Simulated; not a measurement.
# HfS2 under changes of volume

One of the cells (23.157 Å³/atom); the others are scaled copies at fixed shape and fractional positions:

```
Hf S
1.0
     3.63966    0.00000    0.00000
    -1.81983    3.15204    0.00000
     0.00000    0.00000    6.05556
Hf S
1 2
Direct
  0.00000 0.00000 0.00000
  0.33333 0.66667 0.23605
  0.66667 0.33333 0.76395
```

The cell is a database's computed one.

```yaml
Program: an electronic-structure code
Functional: exchange-only PBE
Potentials_or_basis: built-in PAW
Cutoff: "420 eV (not typed: the program's choice for these potentials)"
k_mesh: 8 × 8 × 5
Occupations: fermi-dirac, width 0.05 eV
Spin: no spin polarisation
```

| volume (Å³/atom) | energy over the lowest point (meV/atom) | pressure (GPa) | gap on the mesh (eV) | largest force (eV/Å) |
| --- | --- | --- | --- | --- |
| 21.768 | 219.52 | 20.4 | 1.21 | 1.893 |
| 22.231 | 164.76 | 17.5 | 1.24 | 1.583 |
| 22.694 | 118.16 | 14.8 | 1.26 | 1.293 |
| 23.157 | 79.01 | 12.3 | 1.28 | 1.024 |
| 23.620 | ? | ? | ? | ? |
| 24.084 | 20.50 | 8.0 | 1.31 | 0.538 |
| 24.547 | 0.00 | 6.2 | 1.32 | 0.319 |

Problem. What does the run at 23.620 Å³/atom give?

Solution. Energy over the lowest point 46.66 meV/atom; pressure 10.1 GPa; gap on the mesh 1.30 eV; largest force 0.772 eV/Å.

Worked out: A Birch-Murnaghan fit of order 3 (a polynomial in V^(-2/3)) to the other rows has no minimum within the range. It gives 46.68 meV/atom at 23.620 Å³/atom, against the run's 46.66, and -dE/dV = 10.1 GPa, against 10.1. A parabola through the other rows of the gap, of slope 0.746 eV per unit of ln V there, gives 1.30 eV, against the run's 1.30.

Energies are extrapolated to zero smearing.

Caveats: odd divisions of the mesh miss points on the zone boundary, where band edges often lie, so the gap on the mesh can be too wide; spin-orbit coupling is left out, which moves the levels of the heavy elements; the PAW data sets come from PBE, with cores solved anew for the run's functional, which leaves a small shift of forces and pressure; forces of over 1 eV/Å show positions far from the minimum, so gaps and moduli don't describe the material at rest (some runs).

A mesh can miss the band edges.

Timing: 7 timed runs behind this (inputs of 3 atoms) needed 1.6 to 2.6 s of wall time each (median 2.2 s), on 2 threads of Arm Neoverse V2. Launch command: `dft run input.yaml --threads 2 --pin off --max-ram 5120MiB --backend cpu --events-out ev --progress --plain --runs-dir out`. The hosts were shared, and the program was a development build.
